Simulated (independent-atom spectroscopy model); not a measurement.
KSmS₂: calculated X-ray and electron spectroscopy data

Density 3.931 g/cm³ (from a cell in the Crystallography Open Database); formula mass 254 g/mol; mass fractions K 15.4 %, Sm 59.3 %, S 25.3 %.

**X-ray fluorescence.** Simulated primary fluorescence of a thick homogeneous sample (Sherman equation, xraylib cascade cross sections); no secondary enhancement or detector response. Only a fixed set of main lines is modelled (Kα, Kβ; from Sc Lℓ, Lη, Lα, Lβ1-4,6,15, Lγ1-3; from Gd Mα and Mβ, which are rough), and Siegbahn partners within 80 eV are merged at their weighted mean. Lines under 1 keV or 0.3 % are left out.

Conditions: 17.479 keV photons, incidence 60°, take-off 40° from the surface.

```
energy (keV)  assignment  relative intensity  depth (μm)
       2.307     S Kα1,2                 2.0         1.1
       3.313     K Kα1,2                 5.8         1.9
       3.590     K Kβ1,3                0.82         2.3
       4.993       Sm Lℓ                 3.0         4.1
       5.589       Sm Lη                 1.5         5.4
       5.633    Sm Lα1,2               100.0         5.5
       6.196      Sm Lβ4                13.7         6.8
       6.206      Sm Lβ1                75.6         6.9
       6.317      Sm Lβ3                20.9         7.2
       6.370      Sm Lβ6                 1.3         7.3
       6.587   Sm Lβ2,15                23.9         7.9
       7.183      Sm Lγ1                10.0         5.3
       7.482    Sm Lγ2,3                 5.5         4.7
```

The depth is the 1/e sampling depth of each line in this geometry.

**Photoelectron survey.** Simulated without chemical shifts from Dirac-Slater cross sections, dipole angular factors and TPP-2M paths; analyser transmission is flat. The TPP-2M gap parameter is set to 0, which shortens the paths if the solid is an insulator. Listed are full shells bound by more than 14 eV, with kinetic energy above 150 eV and area above 1 % of the strongest (a doublet is listed only if both partners pass the cuts on binding and kinetic energy, and then whole if its stronger partner passes 1 %); Auger lines and the 2s levels of N, O and F are left out, and shallow levels are bands in real solids.

Conditions: photon energy 1486.7 eV, 54.7° between source and analyser.

Peaks as binding energy (eV) (assignment, relative intensity): 18.3 (K 3p, 2.3), 21.3 (Sm 5p, 4.8), 34.8 (K 3s, 1.8), 37.4 (Sm 5s, 1.7), 129.0 (Sm 4d, 55.3), 162.5 (S 2p3/2, 13.1), 163.6 (S 2p1/2, 6.7), 230.9 (S 2s, 16.5), 247.4 (Sm 4p3/2, 20.3), 265.6 (Sm 4p1/2, 9.4), 294.6 (K 2p3/2, 14.3), 297.3 (K 2p1/2, 7.3), 347.2 (Sm 4s, 7.6), 378.6 (K 2s, 12.0), 1083.4 (Sm 3d5/2, 100.0), 1110.9 (Sm 3d3/2, 66.0).

**Electron mean free paths.** Calculated: TPP-2M for λ, Dirac partial waves of free atoms for elastic scattering, and the effective attenuation length L = λ(1 − 0.738 ω), ω being the single-scattering albedo. The TPP-2M gap parameter is set to 0, which shortens the paths if the solid is an insulator. Both formulas are extrapolated above 2 keV.

TPP-2M valence count per formula unit: 22; free-electron plasmon energy 16.8 eV.

```tsv
energy (eV)	inelastic λ (nm)	elastic (nm)	transport (nm)	albedo	attenuation length (nm)
100	0.521	0.363	1.13	0.315	0.400
300	0.934	0.673	2.58	0.266	0.751
554	1.43	0.935	4.63	0.235	1.18
700	1.69	1.06	5.94	0.222	1.42
1000	2.22	1.31	8.99	0.198	1.89
1200	2.55	1.46	11.3	0.184	2.21
6240	9.79	4.30	113	0.080	9.21
8000	12.1	5.13	164	0.069	11.5
```
